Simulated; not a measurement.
# ZnO2: a line through an energy map

How does the energy of ZnO2 (Pa-3, No. 205; 12 atoms in the cell) vary with volume per atom, at length along [111] over the lengths across it = 1.146?

Program: an electronic-structure code. Level of theory: DFT LDA, scalar-relativistic, plane waves, PAW. These are calculated values, not measurements.

42 further runs of the same task are left out: 42 set aside as unsound or not needed.

**1. Starting point**

Symmetry: Pa-3, No. 205, cubic system. Conventional cell: a = 4.802 Å, b = 4.802 Å, c = 4.802 Å, α = 90.00°, β = 90.00°, γ = 90.00°. Around Zn (site symmetry -3) lie 6 O at 2.07 Å. O (site symmetry 3) has 1 O at 1.46 Å and 3 Zn at 2.07 Å as nearest neighbours.

As a file:

```xyz
12
Lattice="4.8023 0.0000 0.0000 0.0000 4.8023 0.0000 0.0000 0.0000 4.8023" Properties=species:S:1:pos:R:3 pbc="T T T"
Zn    0.0000    2.4012    2.4012
Zn    2.4012    2.4012    0.0000
Zn    2.4012    0.0000    2.4012
Zn    0.0000    0.0000    0.0000
O     1.9805    0.4206    4.3817
O     0.4206    4.3817    1.9805
O     4.3817    1.9805    0.4206
O     2.8218    2.8218    2.8218
O     1.9805    1.9805    1.9805
O     0.4206    2.8218    4.3817
O     4.3817    0.4206    2.8218
O     2.8218    4.3817    0.4206
```

It goes back to an entry of the Materials Project, which need not be the stable form.

It is the result of an earlier relaxation at this level (volume 9.23 Å³/atom; gap on the mesh: 2.34 eV).

**2. Plan of the line**

The energy is mapped over volume and the cell's shape.

First coordinate, volume per atom: 9 values from 8.491 to 9.968 Å³. Second coordinate, length along [111] over the lengths across it, relative to the cubic cell: 9 values from 0.834 to 1.200.

Nothing else is relaxed (fractional coordinates fixed). Energies count from the relaxed crystal. Points are written as (first, second).

**3. The run at (8.491 Å³, 1.146)**

Input file input.yaml:

```yaml
crystal:
  lattice:
    - [4.6804933543, 0.2174967035, 0.2174967035]
    - [0.2174967035, 4.6804933543, 0.2174967035]
    - [0.2174967035, 0.2174967035, 4.6804933543]
  atoms:
    - { symbol: Zn, position: [0.0, 0.5, 0.5] }
    - { symbol: Zn, position: [0.5, 0.5, 0.0] }
    - { symbol: Zn, position: [0.5, 0.0, 0.5] }
    - { symbol: Zn, position: [0.0, 0.0, 0.0] }
    - { symbol: O, position: [0.4124106084, 0.0875893916, 0.9124106084] }
    - { symbol: O, position: [0.0875893916, 0.9124106084, 0.4124106084] }
    - { symbol: O, position: [0.9124106084, 0.4124106084, 0.0875893916] }
    - { symbol: O, position: [0.5875893916, 0.5875893916, 0.5875893916] }
    - { symbol: O, position: [0.4124106084, 0.4124106084, 0.4124106084] }
    - { symbol: O, position: [0.0875893916, 0.5875893916, 0.9124106084] }
    - { symbol: O, position: [0.9124106084, 0.0875893916, 0.5875893916] }
    - { symbol: O, position: [0.5875893916, 0.9124106084, 0.0875893916] }
basis:
  ecutwfc: 520.0
kpoints:
  mp_grid: { grid: [6, 6, 6] }
hamiltonian:
  xc: lda
  pseudopotentials: { kind: paw, paw: { folder: soft_1 } }
scf:
  occupations: { method: gaussian, width: 0.05 }
output:
  forces: true
  stress: true
  eigenvalues: true
```

On the command line:

```
dft run input.yaml --threads 4 --pin off --max-ram 8192MiB --backend cpu --events-out ev --progress --plain --runs-dir out
```

Output (excerpt; [...] marks lines left out):

```text
Warning: <dir> the record states the generating functional pbe (its physics header spells it `PBE`), which answers neither for hamiltonian.xc's functional nor for the lda family's — results may be inconsistent (PPs are generated against a specific XC)
[...]
Warning: RAYON_NUM_THREADS=4 ignored (pool sized by the plan → 4); use --threads N
[...]
Pseudopotentials: kind: paw
Pseudopotential: Zn, paw, valence charge 12, recommended cutoff 420 eV (normal), <dir>
Pseudopotential: O, paw, valence charge 6, recommended cutoff 420 eV (normal), <dir>
Functional definition: SPW92
[...]
Crystal: 12 atoms, lattice volume = 101.892 Å³
Basis set: ecut = 520 eV, 2741 PW (Γ)
Bands: 60, of which v1, the nominal top of the filled ones, is band 48 counted from 1 (47 counted from 0)
Symmetry: 6 space group operations
Space group: R-3 (ITA 148), of the structure as read, at distance tolerance 4.7e-5 Å
k-points: 40 of 216
[...]
SCF iter   1: F=—  HF=-17423.262782 eV  |F-HF|=—  |Δ(HF+E_count)|=         —  Δρ=1.89e-1  dr2=2.14e1  ethr=3.10e-3  ⟨swp⟩=6.3  Hψ=10455  notcnv=0  defer=34
[...]
SCF iter  10: F=-17414.996095 eV  HF=-17414.996095 eV  |F-HF|=2.98e-8  |Δ(HF+E_count)|=   3.53e-8  Δρ=4.75e-6  dr2=4.21e-8  ethr=1.04e-10  ⟨swp⟩=13.3  Hψ=12054  notcnv=0
[...]
SCF converged after 10 iterations
Free energy (F): -17414.996095 eV
[...]
E sigma→0 (E₀):  -17414.996095 eV
Fermi energy:    11.264203 eV
[...]
--- Forces (eV/Å), atoms counted from 1 ---
  atom   1  Zn     0.00000000     0.00000000     0.00000000
  atom   2  Zn    -0.00000000     0.00000000     0.00000000
  atom   3  Zn     0.00000000     0.00000000     0.00000000
  atom   4  Zn     0.00000000    -0.00000000    -0.00000000
  atom   5  O     -0.96062367     1.54214259    -1.02094579
  atom   6  O      1.54214259    -1.02094579    -0.96062367
  atom   7  O     -1.02094579    -0.96062367     1.54214259
  atom   8  O     -1.11003509    -1.11003509    -1.11003509
[...]
--- Stress (GPa, compression-positive) ---
       20.174692     -11.563142     -11.563141
      -11.563141      20.174692     -11.563142
      -11.563142     -11.563141      20.174692
  P = ⅓ Tr σ = 20.1747 GPa (201.747 kbar)
--- Band table (eV; the first three rows and the last of 40) ---
[...]
```

Run time: 8.2 s. Hardware: 4 threads of Arm Neoverse V1, shared host; peak memory 0.63 GiB.

Energy on the map's scale: 127 meV/atom.

**4. Grid point (8.676 Å³, 1.146)**

Changes to input.yaml since step 3:

```diff
@@ -2,5 +2,5 @@
   lattice:
-    - [4.6804933543, 0.2174967035, 0.2174967035]
-    - [0.2174967035, 4.6804933543, 0.2174967035]
-    - [0.2174967035, 0.2174967035, 4.6804933543]
+    - [4.7142419386, 0.2190649582, 0.2190649582]
+    - [0.2190649582, 4.7142419386, 0.2190649582]
+    - [0.2190649582, 0.2190649582, 4.7142419386]
   atoms:
```

On the command line:

```
dft run input.yaml --threads 4 --pin off --max-ram 8192MiB --backend cpu --events-out ev --progress --plain --runs-dir out
```

Output (excerpt; [...] marks lines left out):

```text
[...]
SCF converged after 10 iterations
Free energy (F): -17415.235868 eV
[...]
E sigma→0 (E₀):  -17415.235868 eV
Fermi energy:    10.832541 eV
[...]
--- Forces (eV/Å), atoms counted from 1 ---
  atom   1  Zn    -0.00000000     0.00000000     0.00000000
  atom   2  Zn     0.00000000     0.00000000     0.00000000
  atom   3  Zn    -0.00000000    -0.00000000    -0.00000000
  atom   4  Zn     0.00000000     0.00000000     0.00000000
  atom   5  O     -0.82921366     1.37562689    -0.89222263
  atom   6  O      1.37562689    -0.89222263    -0.82921366
  atom   7  O     -0.89222263    -0.82921366     1.37562689
  atom   8  O     -1.09743346    -1.09743346    -1.09743346
[...]
--- Stress (GPa, compression-positive) ---
       14.538704     -11.168755     -11.168754
      -11.168754      14.538704     -11.168755
      -11.168755     -11.168754      14.538704
  P = ⅓ Tr σ = 14.5387 GPa (145.387 kbar)
--- Band table (eV; the first three rows and the last of 40) ---
[...]
```

Wall time 8 s (4 threads of Arm Neoverse V1, shared host); peak memory 0.63 GiB.

Energy on the map's scale: 107 meV/atom.

**5. Point (9.045 Å³, 1.146)**

Changes to input.yaml since step 4:

```diff
@@ -2,5 +2,5 @@
   lattice:
-    - [4.7142419386, 0.2190649582, 0.2190649582]
-    - [0.2190649582, 4.7142419386, 0.2190649582]
-    - [0.2190649582, 0.2190649582, 4.7142419386]
+    - [4.7801501998, 0.2221276331, 0.2221276331]
+    - [0.2221276331, 4.7801501998, 0.2221276331]
+    - [0.2221276331, 0.2221276331, 4.7801501998]
   atoms:
```

On the command line:

```
dft run input.yaml --threads 4 --pin off --max-ram 8192MiB --backend cpu --events-out ev --progress --plain --runs-dir out
```

Output (excerpt; [...] marks lines left out):

```text
Warning: <dir> the record states the generating functional pbe (its physics header spells it `PBE`), which answers neither for hamiltonian.xc's functional nor for the lda family's — results may be inconsistent (PPs are generated against a specific XC)
[...]
Warning: RAYON_NUM_THREADS=4 ignored (pool sized by the plan → 4); use --threads N
[...]
[... 4 set-up lines as earlier in the session ...]
[...]
Crystal: 12 atoms, lattice volume = 108.540 Å³
Basis set: ecut = 520 eV, 2915 PW (Γ)
Bands: 60, of which v1, the nominal top of the filled ones, is band 48 counted from 1 (47 counted from 0)
[... 1 set-up line as earlier in the session ...]
Space group: R-3 (ITA 148), of the structure as read, at distance tolerance 4.8e-5 Å
k-points: 40 of 216
[...]
SCF iter   1: F=—  HF=-17423.816560 eV  |F-HF|=—  |Δ(HF+E_count)|=         —  Δρ=1.83e-1  dr2=2.18e1  ethr=3.10e-3  ⟨swp⟩=6.1  Hψ=10036  notcnv=0  defer=32
[...]
SCF iter  10: F=-17415.500884 eV  HF=-17415.500884 eV  |F-HF|=2.52e-8  |Δ(HF+E_count)|=   4.11e-8  Δρ=4.53e-6  dr2=4.06e-8  ethr=1.04e-10  ⟨swp⟩=10.3  Hψ=11008  notcnv=0
[...]
SCF converged after 10 iterations
Free energy (F): -17415.500884 eV
[...]
E sigma→0 (E₀):  -17415.500884 eV
Entropy (-TS):   -0.000000 eV (-0.000 meV/atom)
Fermi energy:    10.026390 eV
[...]
--- Forces (eV/Å), atoms counted from 1 ---
  atom   1  Zn     0.00000000    -0.00000000     0.00000000
  atom   2  Zn    -0.00000000    -0.00000000     0.00000000
  atom   3  Zn    -0.00000000    -0.00000000     0.00000000
  atom   4  Zn     0.00000000    -0.00000000     0.00000000
  atom   5  O     -0.58875262     1.07255150    -0.65611175
  atom   6  O      1.07255150    -0.65611175    -0.58875262
  atom   7  O     -0.65611175    -0.58875262     1.07255150
  atom   8  O     -1.07659188    -1.07659188    -1.07659188
[...]
--- Stress (GPa, compression-positive) ---
        4.988561     -10.435852     -10.435852
      -10.435852       4.988561     -10.435852
      -10.435852     -10.435852       4.988561
  P = ⅓ Tr σ = 4.9886 GPa (49.886 kbar)
--- Band table (eV; the first three rows and the last of 40) ---
[...]
```

Run time: 8 s. Hardware: 4 threads of Arm Neoverse V1, shared host; peak memory 0.64 GiB.

That is 85 meV/atom from the zero.

**6. Grid point (9.229 Å³, 1.146)**

Changes to input.yaml since step 5:

```diff
@@ -2,5 +2,5 @@
   lattice:
-    - [4.7801501998, 0.2221276331, 0.2221276331]
-    - [0.2221276331, 4.7801501998, 0.2221276331]
-    - [0.2221276331, 0.2221276331, 4.7801501998]
+    - [4.8124026387, 0.2236263638, 0.2236263638]
+    - [0.2236263638, 4.8124026387, 0.2236263638]
+    - [0.2236263638, 0.2236263638, 4.8124026387]
   atoms:
```

On the command line:

```
dft run input.yaml --threads 4 --pin off --max-ram 8192MiB --backend cpu --events-out ev --progress --plain --runs-dir out
```

Output (excerpt; [...] marks lines left out):

```text
Warning: <dir> the record states the generating functional pbe (its physics header spells it `PBE`), which answers neither for hamiltonian.xc's functional nor for the lda family's — results may be inconsistent (PPs are generated against a specific XC)
[...]
Warning: RAYON_NUM_THREADS=4 ignored (pool sized by the plan → 4); use --threads N
[...]
[... 4 set-up lines as earlier in the session ...]
[...]
Crystal: 12 atoms, lattice volume = 110.752 Å³
Basis set: ecut = 520 eV, 2933 PW (Γ)
Bands: 60, of which v1, the nominal top of the filled ones, is band 48 counted from 1 (47 counted from 0)
[... 2 set-up lines as earlier in the session ...]
k-points: 40 of 216
[...]
SCF iter   1: F=—  HF=-17423.873297 eV  |F-HF|=—  |Δ(HF+E_count)|=         —  Δρ=1.81e-1  dr2=2.20e1  ethr=3.10e-3  ⟨swp⟩=6.0  Hψ=9930  notcnv=0  defer=26
[...]
SCF iter  10: F=-17415.541332 eV  HF=-17415.541332 eV  |F-HF|=2.47e-8  |Δ(HF+E_count)|=   2.59e-8  Δρ=4.56e-6  dr2=4.11e-8  ethr=1.04e-10  ⟨swp⟩=9.9  Hψ=10945  notcnv=0
[...]
SCF converged after 10 iterations
Free energy (F): -17415.541332 eV
[...]
E sigma→0 (E₀):  -17415.541332 eV
Entropy (-TS):   -0.000000 eV (-0.000 meV/atom)
Fermi energy:    9.648945 eV
[...]
--- Forces (eV/Å), atoms counted from 1 ---
  atom   1  Zn    -0.00000000     0.00000000    -0.00000000
  atom   2  Zn     0.00000000    -0.00000000    -0.00000000
  atom   3  Zn    -0.00000000     0.00000000    -0.00000000
  atom   4  Zn     0.00000000     0.00000000     0.00000000
  atom   5  O     -0.47847954     0.93425080    -0.54757218
  atom   6  O      0.93425080    -0.54757218    -0.47847954
  atom   7  O     -0.54757218    -0.47847954     0.93425080
  atom   8  O     -1.06793243    -1.06793243    -1.06793243
[...]
--- Stress (GPa, compression-positive) ---
        0.944216     -10.094197     -10.094196
      -10.094196       0.944216     -10.094197
      -10.094197     -10.094196       0.944216
  P = ⅓ Tr σ = 0.9442 GPa (9.442 kbar)
--- Band table (eV; the first three rows and the last of 40) ---
[...]
```

It took 8.4 s on 4 threads of Arm Neoverse V1, shared host; peak memory 0.64 GiB.

That is 82 meV/atom from the zero.

**7. Point (9.414 Å³, 1.146)**

Changes to input.yaml since step 6:

```diff
@@ -2,5 +2,5 @@
   lattice:
-    - [4.8124026387, 0.2236263638, 0.2236263638]
-    - [0.2236263638, 4.8124026387, 0.2236263638]
-    - [0.2236263638, 0.2236263638, 4.8124026387]
+    - [4.8442894421, 0.2251081039, 0.2251081039]
+    - [0.2251081039, 4.8442894421, 0.2251081039]
+    - [0.2251081039, 0.2251081039, 4.8442894421]
   atoms:
```

On the command line:

```
dft run input.yaml --threads 4 --pin off --max-ram 8192MiB --backend cpu --events-out ev --progress --plain --runs-dir out
```

Output (excerpt; [...] marks lines left out):

```text
[...]
SCF converged after 10 iterations
Free energy (F): -17415.528791 eV
[...]
E sigma→0 (E₀):  -17415.528791 eV
Entropy (-TS):   -0.000001 eV (-0.000 meV/atom)
Fermi energy:    9.286349 eV
[...]
--- Forces (eV/Å), atoms counted from 1 ---
  atom   1  Zn    -0.00000000     0.00000000     0.00000000
  atom   2  Zn    -0.00000000    -0.00000000     0.00000000
  atom   3  Zn    -0.00000000    -0.00000000     0.00000000
  atom   4  Zn     0.00000000    -0.00000000     0.00000000
  atom   5  O     -0.37398588     0.80359898    -0.44455524
  atom   6  O      0.80359898    -0.44455524    -0.37398588
  atom   7  O     -0.44455524    -0.37398588     0.80359898
  atom   8  O     -1.06020499    -1.06020499    -1.06020499
[...]
--- Stress (GPa, compression-positive) ---
       -2.689626      -9.766833      -9.766832
       -9.766832      -2.689626      -9.766833
       -9.766833      -9.766832      -2.689626
  P = ⅓ Tr σ = -2.6896 GPa (-26.896 kbar)
--- Band table (eV; the first three rows and the last of 40) ---
[...]
```

Wall time 8.3 s (4 threads of Arm Neoverse V1, shared host); peak memory 0.66 GiB.

Energy on the map's scale: 83 meV/atom.

**8. Grid point (9.598 Å³, 1.146)**

Changes to input.yaml since step 7:

```diff
@@ -2,5 +2,5 @@
   lattice:
-    - [4.8442894421, 0.2251081039, 0.2251081039]
-    - [0.2251081039, 4.8442894421, 0.2251081039]
-    - [0.2251081039, 0.2251081039, 4.8442894421]
+    - [4.8756471455, 0.2265652573, 0.2265652573]
+    - [0.2265652573, 4.8756471455, 0.2265652573]
+    - [0.2265652573, 0.2265652573, 4.8756471455]
   atoms:
```

On the command line:

```
dft run input.yaml --threads 4 --pin off --max-ram 8192MiB --backend cpu --events-out ev --progress --plain --runs-dir out
```

Output (excerpt; [...] marks lines left out):

```text
[...]
SCF converged after 10 iterations
Free energy (F): -17415.468951 eV
[...]
E sigma→0 (E₀):  -17415.468950 eV
Entropy (-TS):   -0.000002 eV (-0.000 meV/atom)
Fermi energy:    8.939766 eV
[...]
--- Forces (eV/Å), atoms counted from 1 ---
  atom   1  Zn     0.00000000     0.00000000     0.00000000
  atom   2  Zn     0.00000000     0.00000000     0.00000000
  atom   3  Zn     0.00000000     0.00000000     0.00000000
  atom   4  Zn     0.00000000     0.00000000    -0.00000000
  atom   5  O     -0.27543140     0.68073344    -0.34723886
  atom   6  O      0.68073344    -0.34723886    -0.27543140
  atom   7  O     -0.34723886    -0.27543140     0.68073344
  atom   8  O     -1.05329191    -1.05329191    -1.05329191
[...]
--- Stress (GPa, compression-positive) ---
       -5.937236      -9.454466      -9.454466
       -9.454466      -5.937236      -9.454466
       -9.454466      -9.454466      -5.937236
  P = ⅓ Tr σ = -5.9372 GPa (-59.372 kbar)
--- Band table (eV; the first three rows and the last of 40) ---
[...]
```

It took 9.3 s on 4 threads of Arm Neoverse V1, shared host; peak memory 0.66 GiB.

On the map this point reads 88 meV/atom.

**9. Point (9.783 Å³, 1.146)**

Changes to input.yaml since step 8:

```diff
@@ -2,5 +2,5 @@
   lattice:
-    - [4.8756471455, 0.2265652573, 0.2265652573]
-    - [0.2265652573, 4.8756471455, 0.2265652573]
-    - [0.2265652573, 0.2265652573, 4.8756471455]
+    - [4.9067737942, 0.228011674, 0.228011674]
+    - [0.228011674, 4.9067737942, 0.228011674]
+    - [0.228011674, 0.228011674, 4.9067737942]
   atoms:
```

On the command line:

```
dft run input.yaml --threads 4 --pin off --max-ram 8192MiB --backend cpu --events-out ev --progress --plain --runs-dir out
```

Output (excerpt; [...] marks lines left out):

```text
[...]
SCF converged after 10 iterations
Free energy (F): -17415.366005 eV
[...]
E sigma→0 (E₀):  -17415.366002 eV
Entropy (-TS):   -0.000007 eV (-0.001 meV/atom)
Fermi energy:    8.605246 eV
[...]
--- Forces (eV/Å), atoms counted from 1 ---
  atom   1  Zn    -0.00000000     0.00000000    -0.00000000
  atom   2  Zn     0.00000000    -0.00000000    -0.00000000
  atom   3  Zn     0.00000000    -0.00000000    -0.00000000
  atom   4  Zn     0.00000000     0.00000000     0.00000000
  atom   5  O     -0.18156819     0.56402785    -0.25440325
  atom   6  O      0.56402785    -0.25440325    -0.18156819
  atom   7  O     -0.25440325    -0.18156819     0.56402785
  atom   8  O     -1.04696357    -1.04696357    -1.04696357
[...]
--- Stress (GPa, compression-positive) ---
       -8.864615      -9.153462      -9.153462
       -9.153462      -8.864615      -9.153462
       -9.153462      -9.153462      -8.864615
  P = ⅓ Tr σ = -8.8646 GPa (-88.646 kbar)
--- Band table (eV; the first three rows and the last of 40) ---
[...]
```

It took 8.9 s on 4 threads of Arm Neoverse V1, shared host; peak memory 0.67 GiB.

That is 96 meV/atom from the zero.

**10. The run at (9.968 Å³, 1.146)**

Changes to input.yaml since step 9:

```diff
@@ -2,5 +2,5 @@
   lattice:
-    - [4.9067737942, 0.228011674, 0.228011674]
-    - [0.228011674, 4.9067737942, 0.228011674]
-    - [0.228011674, 0.228011674, 4.9067737942]
+    - [4.9375104646, 0.2294399688, 0.2294399688]
+    - [0.2294399688, 4.9375104646, 0.2294399688]
+    - [0.2294399688, 0.2294399688, 4.9375104646]
   atoms:
```

On the command line:

```
dft run input.yaml --threads 4 --pin off --max-ram 8192MiB --backend cpu --events-out ev --progress --plain --runs-dir out
```

Output (excerpt; [...] marks lines left out):

```text
[...]
SCF converged after 10 iterations
Free energy (F): -17415.224672 eV
[...]
E sigma→0 (E₀):  -17415.224663 eV
Entropy (-TS):   -0.000018 eV (-0.002 meV/atom)
Fermi energy:    8.283977 eV
[...]
--- Forces (eV/Å), atoms counted from 1 ---
  atom   1  Zn     0.00000000     0.00000000    -0.00000000
  atom   2  Zn     0.00000000     0.00000000    -0.00000000
  atom   3  Zn    -0.00000000     0.00000000    -0.00000000
  atom   4  Zn     0.00000000     0.00000000     0.00000000
  atom   5  O     -0.09258069     0.45365426    -0.16624143
  atom   6  O      0.45365426    -0.16624143    -0.09258069
  atom   7  O     -0.16624143    -0.09258069     0.45365426
  atom   8  O     -1.04105538    -1.04105538    -1.04105538
[...]
--- Stress (GPa, compression-positive) ---
      -11.488632      -8.864398      -8.864397
       -8.864397     -11.488632      -8.864398
       -8.864398      -8.864397     -11.488632
  P = ⅓ Tr σ = -11.4886 GPa (-114.886 kbar)
--- Band table (eV; the first three rows and the last of 40) ---
[...]
```

It took 9.9 s on 4 threads of Arm Neoverse V1, shared host; peak memory 0.68 GiB.

That is 108 meV/atom from the zero.

**11. Results**

```
volume per atom (Å³)  step  energy (meV/atom)  slope (meV/atom per Å³)  pressure (GPa)  band gap on the k-mesh (eV)  largest force on an atom (eV/Å)
               8.491     3                127                     −126            20.2                         0.41                             2.08
               8.676     4                107                      −91            14.5                         0.38                             1.90
               8.860     –                 93                      −59             9.5                         0.34                             1.88
               9.045     5                 85                      −31             5.0                         0.32                             1.86
               9.229     6                 82                       −6             0.9                         0.29                             1.85
               9.414     7                 83                       17            −2.7                         0.26                             1.84
               9.598     8                 88                       37            −5.9                         0.24                             1.82
               9.783     9                 96                       55            −8.9                         0.21                             1.81
               9.968    10                108                       72           −11.5                         0.19                             1.80
```

Energies count from the relaxed crystal. Rows without a step come from runs not printed here or follow by symmetry. Slopes come from the forces (and the stress, where the cell changes), not from differences of energies.

What this shows: Along the line the energy is lowest at 9.229 Å³, 82 meV/atom from the zero. Energies and slopes round the minimum, fitted together, put the minimum at 9.2756 Å³, with a curvature of about 130 meV/atom per (Å³)². V·d²E/dV² there is about 190 GPa, a bulk modulus under this line's constraint. The highest point computed, at 8.491 Å³, lies 45 meV/atom above the lowest. This is one cut through a surface in two coordinates; the map's lowest point lies off it. With the other coordinates free, the energies away from the reference would be the same or lower. The gap on the mesh closes on part of the grid.

These are semilocal Kohn-Sham gaps, which aren't the measured quantity. Such gaps usually fall short of the measured ones.
